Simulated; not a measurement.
**CsGaO2: input, output and frames of a trajectory**

Computed with an electronic-structure code, DFT PBE, scalar-relativistic, plane waves, PAW. Settings: plane waves to 420 eV, k-mesh 2×2×1 (shifted by 0.5, 0.5, 0.0 steps), Fermi–Dirac smearing 0.16 eV. The mesh is coarse. No spin polarisation.

16 atoms, starting at 1.06 times the perfect crystal's volume (space group Fd-3m, the cell as given, not relaxed at this level); Langevin thermostat at 1800 K (friction 0.02 fs⁻¹), fixed cell; 47 steps of 2 fs. The run is short and not equilibrated.

The calculation finished and met its thresholds.

Command:
```bash
dft run input.yaml --threads 4 --pin off --max-ram 5120MiB --backend cpu --events-out ev --progress --plain --runs-dir out
```

Input:
```yaml
crystal:
  lattice:
    - [-4.3377490266, 0.0, 4.3377490266]
    - [-4.3377490266, 0.0, -4.3377490266]
    - [0.0, -8.6754980531, 0.0]
  atoms:
    - { symbol: Cs, position: [0.5, 0.5, 0.0] }
    - { symbol: Cs, position: [0.0, 0.0, 0.5] }
    - { symbol: Cs, position: [0.5, 0.0, 0.75] }
    - { symbol: Cs, position: [0.0, 0.5, 0.25] }
    - { symbol: Ga, position: [0.5, 0.5, 0.5] }
    - { symbol: Ga, position: [0.0, 0.0, 0.0] }
    - { symbol: Ga, position: [0.5, 0.0, 0.25] }
    - { symbol: Ga, position: [0.0, 0.5, 0.75] }
    - { symbol: O, position: [0.75, 0.0, 0.125] }
    - { symbol: O, position: [0.25, 0.5, 0.625] }
    - { symbol: O, position: [0.5, 0.25, 0.375] }
    - { symbol: O, position: [0.0, 0.75, 0.875] }
    - { symbol: O, position: [0.5, 0.75, 0.375] }
    - { symbol: O, position: [0.0, 0.25, 0.875] }
    - { symbol: O, position: [0.25, 0.0, 0.125] }
    - { symbol: O, position: [0.75, 0.5, 0.625] }
basis:
  ecutwfc: 420
kpoints:
  mp_grid: { grid: [2, 2, 1], shift: [0.5, 0.5, 0.0] }
hamiltonian:
  xc: pbe
scf:
  occupations: { method: fermi_dirac, width: 0.1551 }
  lower_state_search: "off"
  convergence: { dr2_threshold: 1.0e-07 }
output:
  forces: true
  stress: true
md:
  timestep: 2.0
  n_steps: 47
  ensemble: nvt_langevin
  temperature: 1800.0
  initial_velocities: maxwell_boltzmann
  seed: 97119
  friction: 0.02
```

Output (its end):
```
...
md step    47: t =    94.00 fs T =  1733.2 K  F+E_penalty+E_count = -42359.63087992 eV  E_kin = 3.584517 eV  P_inst = -2.8743 GPa (9 SCF iters)
SCF converged after 9 iterations
Free energy (F): -42359.630880 eV
Harris-Foulkes:  -42359.630880 eV  (|F-HF|=4.07e-8)
Internal energy: -42359.628972 eV  (E = F + TS)
E sigma→0 (E₀):  -42359.629926 eV
Entropy (-TS):   -0.001908 eV (-0.119 meV/atom)
Fermi energy:    6.872252 eV
--- Per-component energies (eV) ---
  E_band       = -490.933174
  E_kinetic    = 2416.972053
  E_local      = -14606.871504  (includes V_loc(G=0)·N_el)
  E_nonlocal   = 2229.813170
  E_hartree    = 6506.515165
  E_xc         = -1555.720903
  E_vxc        = -1481.385244  (∫ρ·V_xc dr)
  E_paw        = -29514.763636  (= ΣΔE_a)
  E_vpaw       = -2062.507963  (= ΣTr[D̂ρ^β])
  E_aug_tail   = 0.018843  (compensation charges beyond the density's cutoff)
  E_ewald      = -7835.592160
  E_smearing   = -0.001908  (= −TS)
  E_closure    = -0.000000  (closes the sum)
  Σ components = -42359.630880   (vs F -42359.630880, Δ=0.00e0)
--- Forces (eV/Å), atoms counted from 1 ---
  atom   1  Cs    -0.21212534     0.23929140    -0.06388194
  atom   2  Cs     0.58234362     0.35635203     0.79683116
  atom   3  Cs     0.41418657     0.11644556     0.14992037
  atom   4  Cs     0.08711471     0.13344025    -0.43061647
  atom   5  Ga     1.65961015     0.36266739    -2.15702890
  atom   6  Ga     0.72478357     0.52345301     1.28311581
  atom   7  Ga     0.53182583    -0.17790819     1.43238551
  atom   8  Ga    -3.41453096    -2.14502806     0.04482123
  atom   9  O      0.34486119    -0.91453891    -0.66812776
  atom  10  O      1.14341315     0.96409725     0.25550469
  atom  11  O     -0.60694251     0.94546308    -1.38046093
  atom  12  O      0.37750292     0.00965691    -0.39247586
  atom  13  O     -0.19316254     0.91495625     0.96276834
  atom  14  O      1.05448750     0.02144227    -0.93324329
  atom  15  O     -0.77591130     0.06742728    -0.89868456
  atom  16  O     -1.71749690    -1.41728625     1.99923126
  max |Σ_I F_I| component: 6.87e-5 eV/Å
--- Stress (GPa, compression-positive) ---
       -3.952381       0.559535      -0.652620
        0.559534      -3.635690      -0.508282
       -0.652620      -0.508282      -4.553092
  P = ⅓ Tr σ = -4.0471 GPa (-40.471 kbar)
--- MD trajectory: 47 steps, t = 0.0 → 94.0 fs ---
  final state: T = 1733.2 K   F+E_penalty+E_count = -42359.63087992 eV   E_kin = 3.584517 eV
```

Frames along the run (Å, eV/Å; dE is the potential energy from the first frame):

```xyz
16
Lattice="-4.338 0.000 4.338 -4.338 0.000 -4.338 0.000 -8.675 0.000" Properties=species:S:1:pos:R:3:forces:R:3 pbc="T T T" time_fs=0.00 dE_eV=0.0000 T_K=1688
Cs   -4.338    0.000    0.000    0.000    0.000    0.000
Cs    0.000   -4.338    0.000    0.000    0.000    0.000
Cs   -2.169   -6.507    2.169    0.000    0.000    0.000
Cs   -2.169   -2.169   -2.169    0.000    0.000    0.000
Ga   -4.338   -4.338    0.000    0.000    0.000    0.000
Ga    0.000    0.000    0.000    0.000    0.000    0.000
Ga   -2.169   -2.169    2.169    0.000    0.000    0.000
Ga   -2.169   -6.507   -2.169    0.000    0.000    0.000
O    -3.253   -1.084    3.253    0.000    0.000    0.000
O    -3.253   -5.422   -1.084    0.000    0.000    0.000
O    -3.253   -3.253    1.084    0.000    0.000    0.000
O    -3.253   -7.591   -3.253    0.000    0.000    0.000
O    -5.422   -3.253   -1.084    0.000    0.000    0.000
O    -1.084   -7.591   -1.084    0.000    0.000    0.000
O    -1.084   -1.084    1.084    0.000    0.000    0.000
O    -5.422   -5.422    1.084    0.000    0.000    0.000
16
Lattice="-4.338 0.000 4.338 -4.338 0.000 -4.338 0.000 -8.675 0.000" Properties=species:S:1:pos:R:3:forces:R:3 pbc="T T T" time_fs=8.00 dE_eV=0.7242 T_K=1148
Cs   -4.335   -0.001   -0.004    0.099   -0.007    0.126
Cs   -0.041   -4.328    0.010   -0.054   -0.077   -0.166
Cs   -2.135   -6.508    2.177   -0.142    0.033   -0.064
Cs   -2.204   -2.189   -2.175    0.116   -0.057    0.031
Ga   -4.348   -4.346   -0.028    2.044    0.702   -1.133
Ga    0.014   -0.016    0.051   -0.012    0.294   -1.308
Ga   -2.092   -2.182    2.228   -0.844   -0.395   -1.315
Ga   -2.234   -6.495   -2.199    2.091   -0.140   -0.344
O    -3.223   -1.133    3.225   -0.637    0.712    0.743
O    -3.189   -5.504   -1.079   -1.055    1.211    0.749
O    -3.254   -3.312    1.035    1.242    0.983    0.963
O    -3.289   -7.580   -3.223    0.078   -0.271   -0.174
O    -5.346   -3.200   -1.051   -0.108    0.278   -0.532
O    -1.042   -7.468   -1.012    0.105   -0.296   -0.209
O    -1.061   -1.077    1.087   -0.224   -0.350    0.301
O    -5.379   -5.319    0.948   -2.699   -2.620    2.331
16
Lattice="-4.338 0.000 4.338 -4.338 0.000 -4.338 0.000 -8.675 0.000" Properties=species:S:1:pos:R:3:forces:R:3 pbc="T T T" time_fs=14.00 dE_eV=1.1013 T_K=1118
Cs   -4.324   -0.007   -0.005    0.123    0.028    0.180
Cs   -0.073   -4.323    0.023   -0.073   -0.161   -0.246
Cs   -2.114   -6.502    2.180   -0.200    0.000   -0.061
Cs   -2.232   -2.199   -2.178    0.156   -0.085    0.043
Ga   -4.346   -4.334   -0.038    2.566   -0.783   -0.029
Ga    0.011   -0.025    0.067   -0.097    0.469   -1.378
Ga   -2.045   -2.204    2.256   -1.141   -0.482   -1.025
Ga   -2.266   -6.483   -2.224    2.590    0.066    0.099
O    -3.212   -1.133    3.230   -0.443    0.476    0.642
O    -3.186   -5.537   -1.040   -1.098    1.239    0.692
O    -3.224   -3.324    0.998    1.654    1.131    1.495
O    -3.316   -7.550   -3.222   -0.021   -0.634   -0.209
O    -5.228   -3.158   -0.987   -1.388    1.750   -1.921
O    -0.998   -7.367   -0.924   -0.104   -0.513   -0.512
O    -1.055   -1.115    1.104    0.069   -0.105    0.077
O    -5.434   -5.317    0.893   -2.593   -2.397    2.156
16
Lattice="-4.338 0.000 4.338 -4.338 0.000 -4.338 0.000 -8.675 0.000" Properties=species:S:1:pos:R:3:forces:R:3 pbc="T T T" time_fs=22.00 dE_eV=0.9535 T_K=1240
Cs   -4.311   -0.008   -0.020    0.087   -0.025    0.184
Cs   -0.124   -4.337    0.029    0.008   -0.111   -0.300
Cs   -2.085   -6.486    2.178   -0.216   -0.144   -0.018
Cs   -2.262   -2.205   -2.185    0.130   -0.027   -0.016
Ga   -4.338   -4.332   -0.031    1.329   -1.254    1.117
Ga    0.015   -0.008    0.059   -0.481   -0.387   -1.432
Ga   -1.992   -2.259    2.257   -1.674    0.368   -0.896
Ga   -2.293   -6.473   -2.242    1.925    0.031    0.603
O    -3.147   -1.147    3.266   -0.524    0.486    0.568
O    -3.274   -5.558   -1.018   -0.717    0.691    0.196
O    -3.142   -3.284    0.978    0.973    0.213    1.102
O    -3.371   -7.566   -3.226    0.814    0.163    0.756
O    -5.111   -3.044   -0.958   -0.886    0.951   -1.222
O    -0.985   -7.253   -0.827   -0.361   -0.717   -0.895
O    -1.010   -1.157    1.135    0.404    0.329   -0.414
O    -5.568   -5.357    0.900   -0.810   -0.568    0.666
16
Lattice="-4.338 0.000 4.338 -4.338 0.000 -4.338 0.000 -8.675 0.000" Properties=species:S:1:pos:R:3:forces:R:3 pbc="T T T" time_fs=28.00 dE_eV=1.1527 T_K=1118
Cs   -4.297   -0.009   -0.040    0.044   -0.096    0.197
Cs   -0.166   -4.351    0.033    0.130    0.009   -0.310
Cs   -2.063   -6.486    2.171   -0.227   -0.235    0.047
Cs   -2.280   -2.210   -2.178    0.122    0.041   -0.106
Ga   -4.325   -4.335   -0.019    0.276   -0.045    1.425
Ga    0.015    0.017    0.057   -0.824   -1.330   -1.791
Ga   -1.974   -2.303    2.262   -1.574    1.394   -1.053
Ga   -2.297   -6.462   -2.243    0.860   -0.395    1.230
O    -3.122   -1.202    3.285   -0.724    0.851    0.710
O    -3.364   -5.543   -0.994    0.057   -0.188   -0.552
O    -3.089   -3.214    1.013   -0.021   -0.896    0.192
O    -3.413   -7.570   -3.241    1.694    1.183    1.747
O    -5.045   -2.961   -0.976    0.073   -0.424    0.035
O    -1.009   -7.189   -0.779   -0.491   -0.795   -1.120
O    -0.953   -1.170    1.139    0.148    0.217   -0.285
O    -5.671   -5.398    0.923    0.457    0.708   -0.366
16
Lattice="-4.338 0.000 4.338 -4.338 0.000 -4.338 0.000 -8.675 0.000" Properties=species:S:1:pos:R:3:forces:R:3 pbc="T T T" time_fs=36.00 dE_eV=1.5945 T_K=875
Cs   -4.297    0.010   -0.061   -0.015   -0.183    0.209
Cs   -0.218   -4.373    0.020    0.333    0.104   -0.300
Cs   -2.039   -6.503    2.162   -0.241   -0.284    0.141
Cs   -2.292   -2.217   -2.169    0.115    0.120   -0.252
Ga   -4.293   -4.331    0.000   -0.543    1.036    1.333
Ga    0.023    0.042    0.055   -0.537   -1.575   -1.880
Ga   -1.956   -2.336    2.246   -0.572    2.637    0.046
Ga   -2.304   -6.442   -2.221    0.666   -0.774    1.123
O    -3.109   -1.242    3.320   -0.575    0.987    0.558
O    -3.430   -5.521   -1.023    0.337   -0.403   -0.563
O    -3.039   -3.138    1.074   -1.204   -2.113   -1.229
O    -3.448   -7.516   -3.241    1.825    1.417    1.890
O    -4.983   -2.873   -0.974    0.506   -1.295    0.724
O    -1.013   -7.163   -0.766   -0.690   -0.672   -1.239
O    -0.843   -1.157    1.155   -0.471   -0.232    0.167
O    -5.720   -5.402    0.928    1.066    1.229   -0.731
16
Lattice="-4.338 0.000 4.338 -4.338 0.000 -4.338 0.000 -8.675 0.000" Properties=species:S:1:pos:R:3:forces:R:3 pbc="T T T" time_fs=44.00 dE_eV=1.4174 T_K=1042
Cs   -4.302    0.056   -0.082   -0.075   -0.190    0.240
Cs   -0.261   -4.389    0.017    0.538    0.135   -0.253
Cs   -2.048   -6.519    2.160   -0.231   -0.203    0.247
Cs   -2.314   -2.226   -2.140    0.183    0.173   -0.395
Ga   -4.273   -4.311    0.036   -0.565    0.690    0.723
Ga    0.024    0.087    0.071    0.182   -0.936   -1.284
Ga   -1.928   -2.315    2.223   -0.262    2.698    1.008
Ga   -2.268   -6.405   -2.170    0.793   -0.387    0.285
O    -3.130   -1.187    3.354   -0.213    0.809    0.136
O    -3.479   -5.574   -1.033   -0.150    0.556    0.172
O    -3.061   -3.144    1.138   -1.049   -2.049   -1.232
O    -3.410   -7.427   -3.205    0.657    0.228    0.582
O    -4.948   -2.812   -0.930    0.074   -1.284    0.399
O    -1.085   -7.117   -0.783    0.034   -1.078   -0.553
O    -0.751   -1.172    1.192   -0.625    0.017    0.051
O    -5.701   -5.339    0.911    0.707    0.820   -0.125
16
Lattice="-4.338 0.000 4.338 -4.338 0.000 -4.338 0.000 -8.675 0.000" Properties=species:S:1:pos:R:3:forces:R:3 pbc="T T T" time_fs=50.00 dE_eV=1.3170 T_K=1161
Cs   -4.298    0.084   -0.090   -0.103   -0.195    0.256
Cs   -0.279   -4.407    0.007    0.629    0.223   -0.181
Cs   -2.067   -6.515    2.173   -0.186   -0.127    0.286
Cs   -2.336   -2.217   -2.117    0.265    0.171   -0.474
Ga   -4.269   -4.296    0.064   -0.457    0.519    0.500
Ga    0.025    0.137    0.089    0.392   -1.163   -1.159
Ga   -1.894   -2.288    2.210   -0.984    2.069    0.920
Ga   -2.221   -6.376   -2.137   -0.046   -0.049   -0.179
O    -3.141   -1.167    3.395   -0.027    0.794   -0.068
O    -3.523   -5.585   -1.021    0.242    0.443   -0.034
O    -3.124   -3.177    1.190   -0.110   -1.317   -0.471
O    -3.388   -7.393   -3.174    0.473    0.090    0.326
O    -4.929   -2.825   -0.927   -0.246   -0.897    0.062
O    -1.133   -7.122   -0.784    0.518   -1.171   -0.079
O    -0.736   -1.167    1.198   -0.611    0.232   -0.068
O    -5.678   -5.291    0.916    0.251    0.378    0.363
16
Lattice="-4.338 0.000 4.338 -4.338 0.000 -4.338 0.000 -8.675 0.000" Properties=species:S:1:pos:R:3:forces:R:3 pbc="T T T" time_fs=58.00 dE_eV=1.6561 T_K=1253
Cs   -4.285    0.115   -0.102   -0.121   -0.184    0.247
Cs   -0.302   -4.422   -0.003    0.713    0.377   -0.062
Cs   -2.090   -6.502    2.202   -0.088    0.021    0.315
Cs   -2.366   -2.193   -2.093    0.388    0.108   -0.560
Ga   -4.258   -4.270    0.124    0.109   -0.074   -0.513
Ga    0.002    0.189    0.087    0.598   -1.523   -1.216
Ga   -1.865   -2.251    2.195   -1.450    1.086    1.081
Ga   -2.152   -6.333   -2.109   -1.439    0.370   -1.001
O    -3.187   -1.187    3.413    0.316    0.777   -0.369
O    -3.548   -5.563   -1.009    0.920   -0.069   -0.464
O    -3.218   -3.255    1.248    1.625    0.144    0.881
O    -3.376   -7.389   -3.186    1.077    0.717    0.737
O    -4.872   -2.920   -0.960   -1.249    0.535   -1.052
O    -1.201   -7.143   -0.757    0.866   -1.239    0.158
O    -0.695   -1.162    1.179   -0.991    0.056    0.183
O    -5.630   -5.169    0.912   -1.273   -1.104    1.634
16
Lattice="-4.338 0.000 4.338 -4.338 0.000 -4.338 0.000 -8.675 0.000" Properties=species:S:1:pos:R:3:forces:R:3 pbc="T T T" time_fs=66.00 dE_eV=2.0322 T_K=1231
Cs   -4.271    0.135   -0.096   -0.142   -0.067    0.156
Cs   -0.310   -4.446   -0.012    0.738    0.519    0.108
Cs   -2.133   -6.482    2.221    0.052    0.143    0.330
Cs   -2.388   -2.165   -2.084    0.384    0.036   -0.583
Ga   -4.256   -4.215    0.161    0.419   -1.077   -1.571
Ga   -0.029    0.242    0.068    0.998   -1.839   -0.482
Ga   -1.869   -2.198    2.176   -1.890    0.137    1.503
Ga   -2.078   -6.279   -2.100   -2.384    0.408   -1.070
O    -3.235   -1.197    3.373    0.280    0.908   -0.276
O    -3.531   -5.539   -1.002    1.112   -0.083   -0.332
O    -3.254   -3.349    1.330    2.487    1.138    1.572
O    -3.331   -7.377   -3.191    0.922    0.509    0.397
O    -4.898   -3.047   -1.043   -1.502    1.463   -1.489
O    -1.270   -7.184   -0.722    0.962   -1.140    0.146
O    -0.699   -1.141    1.227   -0.515    0.707   -0.469
O    -5.596   -5.088    0.954   -1.920   -1.762    2.062
16
Lattice="-4.338 0.000 4.338 -4.338 0.000 -4.338 0.000 -8.675 0.000" Properties=species:S:1:pos:R:3:forces:R:3 pbc="T T T" time_fs=72.00 dE_eV=1.8734 T_K=1531
Cs   -4.257    0.149   -0.088   -0.183    0.016    0.085
Cs   -0.300   -4.460   -0.019    0.735    0.555    0.253
Cs   -2.154   -6.471    2.232    0.150    0.115    0.330
Cs   -2.401   -2.143   -2.081    0.338    0.078   -0.603
Ga   -4.255   -4.171    0.190    0.387   -0.843   -1.712
Ga   -0.045    0.269    0.052    1.737   -2.180    0.313
Ga   -1.884   -2.162    2.166   -1.887    0.292    1.657
Ga   -2.039   -6.234   -2.098   -2.796   -0.790   -0.187
O    -3.229   -1.156    3.345    0.100    0.949   -0.121
O    -3.526   -5.567   -1.016    0.858    0.620    0.357
O    -3.223   -3.345    1.441    1.154    0.234    0.136
O    -3.289   -7.364   -3.192    0.776    0.343    0.123
O    -4.946   -3.095   -1.142   -0.575    0.473   -0.088
O    -1.283   -7.241   -0.674    0.210   -0.194   -0.687
O    -0.681   -1.105    1.300   -0.235    1.045   -0.954
O    -5.586   -5.095    1.023   -0.769   -0.716    1.098
16
Lattice="-4.338 0.000 4.338 -4.338 0.000 -4.338 0.000 -8.675 0.000" Properties=species:S:1:pos:R:3:forces:R:3 pbc="T T T" time_fs=80.00 dE_eV=2.3470 T_K=1343
Cs   -4.249    0.194   -0.080   -0.216    0.072    0.012
Cs   -0.271   -4.466   -0.043    0.689    0.525    0.465
Cs   -2.165   -6.441    2.238    0.240    0.015    0.301
Cs   -2.411   -2.122   -2.071    0.240    0.183   -0.580
Ga   -4.257   -4.140    0.200    0.381   -0.719   -1.370
Ga   -0.043    0.287    0.046    2.548   -2.575    1.032
Ga   -1.920   -2.109    2.160   -1.283    0.960    1.707
Ga   -2.000   -6.185   -2.086   -3.792   -3.290    1.511
O    -3.193   -1.009    3.267   -0.190    0.691    0.058
O    -3.494   -5.599   -1.074    0.193    1.393    1.225
O    -3.107   -3.390    1.572   -0.888   -0.952   -1.676
O    -3.230   -7.375   -3.206    0.809    0.410    0.034
O    -5.008   -3.146   -1.252    0.484   -0.508    1.551
O    -1.327   -7.334   -0.584   -0.741    1.032   -1.628
O    -0.659   -1.054    1.399    0.040    1.123   -1.370
O    -5.558   -5.136    1.143    1.485    1.640   -1.270
16
Lattice="-4.338 0.000 4.338 -4.338 0.000 -4.338 0.000 -8.675 0.000" Properties=species:S:1:pos:R:3:forces:R:3 pbc="T T T" time_fs=86.00 dE_eV=2.4839 T_K=1370
Cs   -4.252    0.232   -0.074   -0.209    0.137   -0.039
Cs   -0.254   -4.464   -0.064    0.648    0.435    0.632
Cs   -2.183   -6.423    2.241    0.325   -0.021    0.255
Cs   -2.411   -2.119   -2.068    0.161    0.227   -0.511
Ga   -4.252   -4.128    0.196    0.511   -0.914   -1.393
Ga   -0.016    0.275    0.040    1.911   -1.426    1.021
Ga   -1.962   -2.069    2.153   -0.359    0.845    1.658
Ga   -1.974   -6.153   -2.076   -4.400   -4.070    2.023
O    -3.176   -0.844    3.201   -0.119    0.108   -0.113
O    -3.487   -5.596   -1.087    0.204    1.572    1.271
O    -3.048   -3.460    1.603   -1.042   -0.469   -1.762
O    -3.189   -7.366   -3.200    0.600    0.263   -0.243
O    -5.036   -3.204   -1.277    0.214    0.019    1.456
O    -1.396   -7.366   -0.543    0.044    0.690   -1.396
O    -0.624   -1.019    1.434   -0.359    0.531   -1.147
O    -5.478   -5.164    1.180    1.869    2.072   -1.712
16
Lattice="-4.338 0.000 4.338 -4.338 0.000 -4.338 0.000 -8.675 0.000" Properties=species:S:1:pos:R:3:forces:R:3 pbc="T T T" time_fs=94.00 dE_eV=2.4394 T_K=1733
Cs   -4.245    0.273   -0.076   -0.212    0.239   -0.064
Cs   -0.228   -4.451   -0.082    0.582    0.356    0.797
Cs   -2.201   -6.416    2.256    0.414    0.116    0.150
Cs   -2.414   -2.121   -2.054    0.087    0.133   -0.431
Ga   -4.239   -4.129    0.168    1.660    0.363   -2.157
Ga    0.016    0.230    0.025    0.725    0.523    1.283
Ga   -2.040   -1.992    2.145    0.532   -0.178    1.432
Ga   -1.934   -6.141   -2.045   -3.415   -2.145    0.045
O    -3.178   -0.607    3.126    0.345   -0.915   -0.668
O    -3.474   -5.507   -1.027    1.143    0.964    0.256
O    -2.991   -3.527    1.588   -0.607    0.945   -1.380
O    -3.160   -7.288   -3.207    0.378    0.010   -0.392
O    -5.086   -3.231   -1.270   -0.193    0.915    0.963
O    -1.446   -7.352   -0.548    1.054    0.021   -0.933
O    -0.600   -0.979    1.435   -0.776    0.067   -0.899
O    -5.265   -5.144    1.146   -1.717   -1.417    1.999
```

Wall times with 16 atoms in the input: PBE single point, 4 s; PBE dynamics run, 2.9 min. They ran on 4 threads (processor not recorded). The times give a sense of scale, and aren't a controlled comparison. The program was a development build.
